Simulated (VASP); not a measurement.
# ZnP2O6 (C2/c) in VASP: notebook

Runs on ZnP2O6. Level: PBE. Tasks: single point.

All numbers are computed with VASP 6.6.1; they aren't measurements. Logs are shortened: lines on timing, memory, paths and dates and some standing lists are left out, and cuts for length are marked.

## (1) The structure

The structure is monoclinic, space group C2/c (No. 15). The conventional cell has a = 9.735 Å, b = 8.861 Å, c = 4.967 Å, α = 90.00°, β = 108.27°, γ = 90.00°. Around Zn (site symmetry 2) lie 6 O at 2.01 to 2.21 Å. P (site symmetry 1) is surrounded by 4 O at 1.48 to 1.60 Å. Around O (site symmetry 1) lie 1 P at 1.48 Å. O (site symmetry 1) has 1 P at 1.50 Å as nearest neighbours. O (site symmetry 1) has 2 P at 1.59 to 1.60 Å as nearest neighbours.

The cell comes from a database or a generator and needn't be the stable form of this composition.

## (2) Single point, PBE

File INCAR:

```
  PREC = Accurate
  ENCUT = 520
  EDIFF = 1E-6
  ISMEAR = 0
  SIGMA = 0.1
  LREAL = Auto
  LASPH = True
  NELM = 100
  ALGO = Fast
  ISIF = 2
  LWAVE = False
  LCHARG = False
  GGA = PE
  NBANDS = 73
```

File KPOINTS:

```
regular mesh
0
Gamma
  4 4 4
```

File POSCAR:

```
ZnP2O6
1.0
    4.8672852500     -4.4307079300      0.0000000000
    4.8672852500      4.4307079300      0.0000000000
   -1.5575954900      0.0000000000      4.7167120000
Zn P O
2 4 12
Direct
    0.8830353600      0.1169646100      0.7500000000
    0.1169646100      0.8830353600      0.2500000000
    0.8029992600      0.6233257100      0.7408139700
    0.3766742900      0.1970007600      0.7591860300
    0.1970007600      0.3766742900      0.2591860600
    0.6233257100      0.8029992600      0.2408139600
    0.8923884000      0.4070411900      0.6909171900
    0.5929588100      0.1076115700      0.8090828100
    0.1076115700      0.5929588100      0.3090827800
    0.4070411900      0.8923884000      0.1909172100
    0.9480393500      0.8012723300      0.8412043500
    0.1987277000      0.0519606400      0.6587956500
    0.3451693100      0.3579429400      0.0407428300
    0.6420570600      0.6548306900      0.4592571600
    0.6548306900      0.6420570600      0.9592571900
    0.3579429400      0.3451693100      0.5407428100
    0.8012723300      0.9480393500      0.3412043500
    0.0519606400      0.1987277000      0.1587956500
```

Potentials or basis: VASP PAW PBE potentials, release 64 (Zn, P, O).

On the command line:

```
> cat potpaw_PBE.64/Zn/POTCAR potpaw_PBE.64/P/POTCAR potpaw_PBE.64/O/POTCAR > POTCAR
> mpirun -np 1 vasp_std > vasp.out
```

OUTCAR:

```text
PREC = Accurate
   ENCUT = 520
   EDIFF = 1E-6
   ISMEAR = 0
   LREAL = Auto
   LASPH = True
   NELM = 100
   ISIF = 2
   GGA = PE

 ion  position               nearest neighbor table
   1  0.883  0.117  0.750-   8 2.01   7 2.01  17 2.05  18 2.05  11 2.21  12 2.21
   2  0.117  0.883  0.250-   9 2.01  10 2.01  11 2.05  12 2.05  17 2.21  18 2.21
   3  0.803  0.623  0.741-   7 1.48  11 1.50  14 1.59  15 1.60   6 2.95   6 2.95
   4  0.377  0.197  0.759-   8 1.48  12 1.50  13 1.59  16 1.60   5 2.95   5 2.95
   5  0.197  0.377  0.259-   9 1.48  18 1.50  16 1.59  13 1.60   4 2.95   4 2.95
   6  0.623  0.803  0.241-  10 1.48  17 1.50  15 1.59  14 1.60   3 2.95   3 2.95
   7  0.892  0.407  0.691-   3 1.48   1 2.01
   8  0.593  0.108  0.809-   4 1.48   1 2.01
   9  0.108  0.593  0.309-   5 1.48   2 2.01
  10  0.407  0.892  0.191-   6 1.48   2 2.01
  11  0.948  0.801  0.841-   3 1.50   2 2.05   1 2.21
  12  0.199  0.052  0.659-   4 1.50   2 2.05   1 2.21
  13  0.345  0.358  0.041-   4 1.59   5 1.60
  14  0.642  0.655  0.459-   3 1.59   6 1.60
  15  0.655  0.642  0.959-   6 1.59   3 1.60
  16  0.358  0.345  0.541-   5 1.59   4 1.60
  17  0.801  0.948  0.341-   6 1.50   1 2.05   2 2.21
  18  0.052  0.199  0.159-   5 1.50   1 2.05   2 2.21

  LATTYP: Found a base centered monoclinic cell.
 ALAT       =     9.7345705000
 B/A-ratio  =     0.9103037325
 C/A-ratio  =     0.5102680452
 COS(beta)  =    -0.3135736160

  Lattice vectors:

 A1 = (   4.8672852500,  -4.4307079300,   0.0000000000)
 A2 = (   4.8672852500,   4.4307079300,   0.0000000000)
 A3 = (  -1.5575954900,   0.0000000000,   4.7167120000)

Analysis of symmetry for initial positions (statically):
=====================================================================
 Subroutine PRICEL returns:
 Original cell was already a primitive cell.

 Routine SETGRP: Setting up the symmetry group for a
 base centered monoclinic supercell.

 Subroutine GETGRP returns: Found  4 space group operations
 (whereof  2 operations were pure point group operations)
 out of a pool of  4 trial point group operations.

The static configuration has the point symmetry S_2 .
 The point group associated with its full space group is C_2h.

Analysis of symmetry for dynamics (positions and initial velocities):
=====================================================================
 Subroutine PRICEL returns:
 Original cell was already a primitive cell.

 Routine SETGRP: Setting up the symmetry group for a
 base centered monoclinic supercell.

 Subroutine GETGRP returns: Found  4 space group operations
 (whereof  2 operations were pure point group operations)
 out of a pool of  4 trial point group operations.

The dynamic configuration has the point symmetry S_2 .
 The point group associated with its full space group is C_2h.

 Subroutine INISYM returns: Found  4 space group operations
 (whereof  2 operations are pure point group operations),
 and found     1 'primitive' translations

----------------------------------------------------------------------------------------

                                     Primitive cell

  volume of cell :     203.4367

  direct lattice vectors                    reciprocal lattice vectors
     4.867285250 -4.430707930  0.000000000     0.102726669 -0.112848784  0.033923334
     4.867285250  4.430707930  0.000000000     0.102726669  0.112848784  0.033923334
    -1.557595490  0.000000000  4.716712000     0.000000000  0.000000000  0.212012097

  length of vectors
     6.581917537  6.581917537  4.967240260     0.156327889  0.156327889  0.212012097

  position of ions in fractional coordinates (direct lattice)
     0.883035360  0.116964610  0.750000000
     0.116964610  0.883035360  0.250000000
     0.802999260  0.623325710  0.740813970
     0.376674290  0.197000760  0.759186030
     0.197000760  0.376674290  0.259186060
     0.623325710  0.802999260  0.240813960
[... 10 lines left out ...]
     0.801272330  0.948039350  0.341204350
     0.051960640  0.198727700  0.158795650

  ion indices of the primitive-cell ions
   primitive index   ion index
                 1           1
                 2           2
                 3           3
                 4           4
                 5           5
                 6           6
[... 10 lines left out ...]
                17          17
                18          18

----------------------------------------------------------------------------------------

 KPOINTS: regular mesh

Automatic generation of k-mesh.
 Grid dimensions read from file:
 generate k-points for:    4    4    4

 Generating k-lattice:

  Cartesian coordinates                     Fractional coordinates (reciprocal lattice)
     0.025681667 -0.028212196  0.008480833     0.250000000  0.000000000  0.000000000
     0.025681667  0.028212196  0.008480833     0.000000000  0.250000000  0.000000000
     0.000000000  0.000000000  0.053003024     0.000000000  0.000000000  0.250000000

  Length of vectors
     0.039081972  0.039081972  0.053003024

  Shift w.r.t. Gamma in fractional coordinates (k-lattice)
     0.000000000  0.000000000  0.000000000

 Subroutine IBZKPT returns following result:
 ===========================================

 Found     24 irreducible k-points:

 Following reciprocal coordinates:
            Coordinates               Weight
  0.000000  0.000000  0.000000      1.000000
  0.250000 -0.000000 -0.000000      4.000000
  0.500000 -0.000000 -0.000000      2.000000
  0.250000  0.250000 -0.000000      2.000000
  0.500000  0.250000 -0.000000      4.000000
 -0.250000  0.250000  0.000000      2.000000
[... 16 lines left out ...]
 -0.250000  0.250000  0.500000      2.000000
  0.500000  0.500000  0.500000      1.000000
   k-points           NKPTS =     24   k-points in BZ     NKDIM =     24   number of bands    NBANDS=     73
   number of dos      NEDOS =    301   number of ions     NIONS =     18
   total plane-waves  NPLWV = 100000
   dimension x,y,z NGX =    50 NGY =   50 NGZ =   40
   dimension x,y,z NGXF=   100 NGYF=  100 NGZF=   80
   ions per type =               2   4  12
   NGX,Y,Z   is equivalent  to a cutoff of  12.63, 12.63, 13.39 a.u.
   NGXF,Y,Z  is equivalent  to a cutoff of  25.26, 25.26, 26.77 a.u.
 SYSTEM =  unknown system
   PREC   = accura    normal or accurate (medium, high low for compatibility)
   ISTART =      0    job   : 0-new  1-cont  2-samecut
   ICHARG =      2    charge: 1-file 2-atom 10-const
   ISPIN  =      1    spin polarized calculation?
   LNONCOLLINEAR =      F non collinear calculations
   LSORBIT =      F    spin-orbit coupling
   LASPH  =      T    aspherical Exc in radial PAW
   ENCUT  =  520.0 eV  38.22 Ry    6.18 a.u.  12.24 12.24  9.24*2*pi/ulx,y,z
   NELM   =    100;   NELMIN=  2; NELMDL= -5     # of ELM steps
   EDIFF  = 0.1E-05   stopping-criterion for ELM
   LREAL  =      T    real-space projection
   EDIFFG = 0.1E-04   stopping-criterion for IOM
   NSW    =      0    number of steps for IOM
   IBRION =     -1    ionic relax: 0-MD 1-quasi-New 2-CG
   NFREE  =      0    steps in history (QN), initial steepest desc. (CG)
   ISIF   =      2    stress and relaxation
   ISYM   =      2    0-nonsym 1-usesym 2-fastsym
   POTIM  = 0.5000    time-step for ionic-motion
   TEBEG  =    0.0;   TEEND  =   0.0 temperature during run
   PSTRESS=    0.0 pullay stress
   NELECT =     116.0000    total number of electrons
   NUPDOWN=      -1.0000    fix difference up-down
   EMIN   =  10.00;   EMAX   =-10.00  energy-range for DOS
   EFERMI =   0.00;   METHOD = LEGACY
   ISMEAR =     0;   SIGMA  =   0.10  broadening in eV -4-tet -1-fermi 0-gaus
   EFERMI_NEDOS =   21; number of points for ismear=-14 and -15
   IALGO  =     68    algorithm
   IMIX   =      4    mixing-type and parameters
     AMIX     =   0.40;   BMIX     =  1.00
     AMIX_MAG =   1.60;   BMIX_MAG =  1.00
  volume/ion in A,a.u.               =      11.30        76.27
  Fermi-wavevector in a.u.,A,eV,Ry     =   1.357535  2.565369 25.074198  1.842902
  Thomas-Fermi vector in A             =   2.484445
   LORBIT       =      0    0 simple, 1 ext, 2 COOP (PROOUT), +10 PAW based schemes
   GGA     = PE    functional components
   LHFCALC =     F    Hartree Fock is set to
   AEXX    =    0.0000 exact exchange contribution
   IVDW    =     0    specifies the selected vdW correction
   LEPSILON=     F    determine dielectric tensor
   LRPA    =     F    only Hartree local field effects (RPA)
 non-spin polarized calculation
 RMM-DIIS sequential band-by-band and
 Gauss-broadening in eV      SIGMA  =   0.10
  energy-cutoff  :      520.00
  volume of cell :      203.44
 maximum number of plane-waves:      5506
 NGX is ok and might be reduce to    50
   NGX = 25   NGY = 25   NGZ = 19

 number of electron     116.0000014 magnetization

 Free energy of the ion-electron system (eV)
  ---------------------------------------------------
  ext. energy  EPLUGINS =         0.00000000
  ---------------------------------------------------
  free energy    TOTEN  =      -119.25877713 eV

  energy without entropy =     -119.25877713  energy(sigma->0) =     -119.25877713

 E-fermi :   2.0826     XC(G=0): -10.0806

 val. band max:        1.5699180177   @ k =   0.2500   0.2500  -0.0000
 cond. band min:       6.6291505517   @ k =   0.0000   0.0000   0.0000
 fundamental gap:      5.0592325340
 Fermi energy:         2.0826177732

 k-point     1 :       0.0000    0.0000    0.0000
  band No.  band energies     occupation
      1     -20.3981      2.00000
      2     -20.1863      2.00000
      3     -17.8627      2.00000
      4     -17.8594      2.00000
      5     -17.8501      2.00000
      6     -17.6731      2.00000
[... 62 lines left out ...]
     69      11.2753      0.00000
     70      11.4789      0.00000

 k-point     2 :       0.2500   -0.0000   -0.0000
  band No.  band energies     occupation
      1     -20.3708      2.00000
      2     -20.2127      2.00000
      3     -17.8674      2.00000
      4     -17.8548      2.00000
      5     -17.8328      2.00000
      6     -17.7097      2.00000
[... 1595 lines left out ...]
     69      11.9785      0.00000
     70      12.0164      0.00000

 k-point    24 :       0.5000    0.5000    0.5000
  band No.  band energies     occupation
      1     -19.5356      2.00000
      2     -19.5356      2.00000
      3     -19.4656      2.00000
      4     -19.4656      2.00000
      5     -16.9132      2.00000
      6     -16.9132      2.00000
[... 62 lines left out ...]
     69      11.8035      0.00000
     70      11.8359      0.00000
 [bands above 70 left out]

------------------------ aborting loop because EDIFF is reached ----------------------------------------

  FORCE on cell =-STRESS in cart. coord.  units (eV):
  Direction    XX          YY          ZZ          XY          YZ          ZX
  --------------------------------------------------------------------------------------
  -------------------------------------------------------------------------------------
  Total       10.5640073      9.9425471      8.7478135      0.0000000      0.0000000      0.5193189
  in kB       83.1974472     78.3031009     68.8939078      0.0000000      0.0000000      4.0899262
  external PRESSURE =      76.7981520 kB  Pullay stress =       0.0000000 kB

 VOLUME and BASIS-vectors are now :
 -----------------------------------------------------------------------------
  energy-cutoff  :      520.00
  volume of cell :      203.44
      direct lattice vectors                 reciprocal lattice vectors
     4.867285250 -4.430707930  0.000000000     0.102726669 -0.112848784  0.033923334
     4.867285250  4.430707930  0.000000000     0.102726669  0.112848784  0.033923334
    -1.557595490  0.000000000  4.716712000     0.000000000  0.000000000  0.212012097

 POSITION                                       TOTAL-FORCE (eV/Angst)
 -----------------------------------------------------------------------------------
      3.69909     -3.39424      3.53753        -0.000000      0.040677      0.000000
      4.47789      3.39424      1.17918        -0.000000     -0.040677      0.000000
      5.78844     -0.79608      3.49421        -0.082430      0.073193     -0.006631
      1.60974     -0.79608      3.58086         0.082430      0.073193      0.006631
      2.38853      0.79608      1.22251         0.082430     -0.073193      0.006631
      6.56724      0.79608      1.13585        -0.082430     -0.073193     -0.006631
[... 10 lines left out ...]
      7.98294      0.65028      1.60936         0.653274      0.006130      0.113388
      0.97283      0.65028      0.74899        -0.653274      0.006130     -0.113388
 -----------------------------------------------------------------------------------
    total drift:                                0.000213      0.000053      0.000106

  FREE ENERGIE OF THE ION-ELECTRON SYSTEM (eV)
  ---------------------------------------------------
  free  energy   TOTEN  =      -119.2587771303 eV

  energy  without entropy=     -119.2587771303  energy(sigma->0) =     -119.25877713
```

Wall time 7.4 min (1 thread of Intel Xeon Platinum 8488C (Sapphire Rapids), shared host); peak memory 0.43 GiB.

Results:

| Quantity | Value |
| --- | --- |
| Free energy | -119.2588 eV |
| Pressure | 7.7 GPa |
| Largest force | 0.663 eV/Å |
| Band gap on the k mesh | 5.06 eV, indirect (least direct gap 5.09 eV) |

Forces in eV/Å, atoms in the order of the input:
```
Zn   0.000  0.041  0.000
Zn   0.000 -0.041  0.000
P   -0.082  0.073 -0.007
P    0.082  0.073  0.007
P    0.082 -0.073  0.007
P   -0.082 -0.073 -0.007
O   -0.176 -0.579 -0.180
O    0.176 -0.579  0.180
O    0.176  0.579  0.180
O   -0.176  0.579 -0.180
O    0.653 -0.006  0.113
O   -0.653 -0.006 -0.113
O    0.414  0.015  0.113
O   -0.414  0.015 -0.113
O   -0.414 -0.015 -0.113
O    0.414 -0.015  0.113
O    0.653  0.006  0.113
O   -0.653  0.006 -0.113
```

A k mesh can miss the band edges. Expect the measured gap to be larger: semilocal functionals such as PBE lack the derivative discontinuity.

## (3) Single point, PBE

This run uses another cell than the first one, of 12.02 Å³/atom, 1.063 times its volume.

File INCAR:

```
  PREC = Accurate
  ENCUT = 520
  EDIFF = 1E-6
  ISMEAR = 0
  SIGMA = 0.02
  LREAL = Auto
  LASPH = T
  NELM = 100
  ALGO = Fast
  ISIF = 2
  LWAVE = F
  LCHARG = F
  GGA = PE
  NBANDS = 73
```

File KPOINTS:

```
Automatic mesh
0
Gamma
  4 4 4
```

File POSCAR:

```
ZnP2O6
1.0
    4.9916871851     -4.5666740490     -0.0365522338
    4.9916871851      4.5666740490     -0.0365522338
   -1.6328632176      0.0000000000      4.7558597347
Zn P O
2 4 12
Direct
    0.8735653060      0.1264346940      0.7500000000
    0.1264346940      0.8735653060      0.2500000000
    0.8025134119      0.6252696475      0.7467899064
    0.3747303525      0.1974865881      0.7532100936
    0.1974865881      0.3747303525      0.2532100936
    0.6252696475      0.8025134119      0.2467899064
    0.8862541044      0.4109779362      0.6903363436
    0.5890220638      0.1137458956      0.8096636564
    0.1137458956      0.5890220638      0.3096636564
    0.4109779362      0.8862541044      0.1903363436
    0.9477060936      0.8011253840      0.8507784433
    0.1988746160      0.0522939064      0.6492215567
    0.3436784299      0.3576745949      0.0367900363
    0.6423254051      0.6563215701      0.4632099637
    0.6563215701      0.6423254051      0.9632099637
    0.3576745949      0.3436784299      0.5367900363
    0.8011253840      0.9477060936      0.3507784433
    0.0522939064      0.1988746160      0.1492215567
```

Potentials or basis: VASP PAW PBE potentials, release 64 (Zn, P, O).

On the command line:

```
> cat potpaw_PBE.64/Zn/POTCAR potpaw_PBE.64/P/POTCAR potpaw_PBE.64/O/POTCAR > POTCAR
> mpirun -np 1 vasp_std > vasp.out
```

Run time: 10 min. Hardware: 1 thread of Intel Xeon Platinum 8488C (Sapphire Rapids), shared host; peak memory 0.43 GiB.

It converged, with:

```
Free energy            : -119.4970 eV
Pressure               : -0.5 GPa
Largest force          : 0.093 eV/Å
Band gap on the k mesh : 4.64 eV, indirect (least direct gap 4.67 eV)
```

Forces on the atoms (eV/Å):
```
Zn   0.000 -0.011  0.000
Zn   0.000  0.011  0.000
P   -0.052 -0.023 -0.037
P    0.052 -0.023  0.037
P    0.052  0.023  0.037
P   -0.052  0.023 -0.037
O    0.033  0.086  0.013
O   -0.033  0.086 -0.013
O   -0.033 -0.086 -0.013
O    0.033 -0.086  0.013
O   -0.071  0.007 -0.033
O    0.071  0.007  0.033
O   -0.085 -0.003 -0.026
O    0.085 -0.003  0.026
O    0.085  0.003  0.026
O   -0.085  0.003 -0.026
O   -0.071 -0.007 -0.033
O    0.071 -0.007  0.033
```

Stress tensor (GPa, compression positive):
```
-0.50  0.00  0.05
 0.00 -0.51  0.00
 0.05  0.00 -0.46
```

Levels at points of the mesh, in eV from the valence-band top:
```csv
k point,band 55,band 56,band 57,band 58,band 59,band 60,band 61,band 62
"(0.00, 0.00, 0.00)",-0.51,-0.47,-0.05,-0.03,4.64,6.43,6.93,7.11
"(0.50, 0.00, 0.00)",-0.40,-0.21,-0.10,-0.07,5.82,6.12,6.75,7.05
"(0.50, 0.50, 0.00)",-0.22,-0.16,-0.06,-0.01,6.27,6.45,6.88,6.95
"(0.00, 0.00, 0.50)",-0.38,-0.38,-0.24,-0.24,6.27,6.27,8.03,8.03
"(0.50, 0.00, 0.50)",-0.43,-0.41,-0.22,-0.08,6.27,6.91,7.89,8.07
"(0.50, 0.50, 0.50)",-0.35,-0.35,-0.15,-0.15,6.93,6.93,7.98,7.98
```

A k mesh can miss the band edges. PBE gaps usually lie below the measured ones, often by a third to a half.
